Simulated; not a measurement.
Runs of the program on LuNiC2. It takes space group Amm2 (No. 38, orthorhombic). Conventional cell: a = 3.448 Å, b = 4.457 Å, c = 5.914 Å, α = 90.00°, β = 90.00°, γ = 90.00°. Lu (site symmetry mm2) is surrounded by 8 C at 2.56 to 2.60 Å and 6 Ni at 2.88 to 2.89 Å. Ni (site symmetry mm2) has 4 C at 1.91 to 1.96 Å as nearest neighbours. Around C (site symmetry m) lie 1 C at 1.37 Å. The cell is a database's computed one.

```tsv
task	level	cell	smearing	points for each segment of the path	gap on the mesh (eV)	pressure (GPa)	moment (μB)	relaxed volume (Å³/atom)	largest force (eV/Å)
relaxation of cell and atoms	BLYP	relaxed	fermi-dirac 0.05 eV	-	none	0.0	0.00	12.16	-
single point	PBE	as given	gaussian 0.012 eV	-	none	4.3	0.00	-	(b)
band structure	BLYP	as given	fermi-dirac 0.05 eV	14	none	11.0	0.00	-	0.27
relaxation of cell and atoms	revPBE	relaxed	fermi-dirac 0.05 eV	-	none	0.0	0.00	(a)	-
```

Alike in all rows: potentials or basis built-in PAW; spin collinear, ferromagnetic start; k mesh 8 × 8 × 8; cutoff (eV) 420.

Question: Estimate the missing entries.

Answer: (a) 11.85; (b) 0.07.

Caveats: spin-orbit coupling is left out, which moves the levels of the heavy elements; the starting moments weren't kept; the PAW data sets come from PBE, with cores solved anew for the run's functional, which leaves a small shift of forces and pressure (some runs); the plane-wave basis is chosen anew once the cell has moved, so the energies of steps on either side of that aren't comparable (some runs).

A k mesh can miss the band edges, and the runs leave out spin-orbit coupling on Lu.

A gap of «none» marks a metal or a gap under the smearing width.

Wall time of the runs with 4 atoms in the input: PBE single point, 14 s; BLYP band structure, 25 s; revPBE cell relaxation, 1.8 min; BLYP cell relaxation, 1.9 min. They ran on 2 threads of Intel Xeon 6975P-C (Granite Rapids). Launch command: `dft run input.yaml --threads 2 --pin off --max-ram 5632MiB --backend cpu --events-out ev --progress --plain --runs-dir out`. Each time covers all that its run computed. The hosts were shared, and the program was a development build.
